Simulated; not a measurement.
Is this CdTe structure a true minimum?

It was relaxed at this level from a Materials Project cell.

Theory: DFT PBE, scalar-relativistic, plane waves, PAW. Settings: cutoff 420 eV, Γ-centred mesh 6×6×4 on the computed 4-atom cell, Gaussian smearing of 0.02 eV; no spin polarisation.

The cell below (4 atoms, space group P6_3mc (No. 186)) is relaxed within its symmetry.

```
Cd Te
1.0
     4.67673    0.00000    0.00000
    -2.33837    4.05017    0.00000
     0.00000    0.00000    7.66549
Cd Te
2 2
Direct
  0.33333 0.66667 0.00022
  0.66667 0.33333 0.50022
  0.33333 0.66667 0.37478
  0.66667 0.33333 0.87478
```

For the test a repeat of it with 8 atoms (edges 4.68, 4.68, 15.33 Å) was strained at random (σ = 1.5 % a component), the atoms were moved at random (σ = 0.10 Å), and all was relaxed again on a coarse 3×3×1 mesh (in the run’s order of axes) with 0.10 eV smearing, with no symmetry imposed.

Spin–orbit coupling, which can matter for Te, is left out.

Task: Does it come back?

Result: It returns, within 2 meV/atom of the unmoved cell on that mesh and with the same symmetry when read at 0.1 Å (P1 at 0.01 Å, so small strains and shifts remain). No instability shows in this cell; modes of other wave vectors, which need another repeat, aren't tested.

Wall times, where recorded: PBE single point (8 atoms), 12 s; PBE cell relaxation (2 runs, 4 to 8 atoms), 1.9 to 2.3 min each. They ran on one thread of Intel Xeon at 2.5 GHz (Skylake/Cascade Lake). Each time covers all that its run computed. The hosts were shared, so the times are rough. The program was a development build.
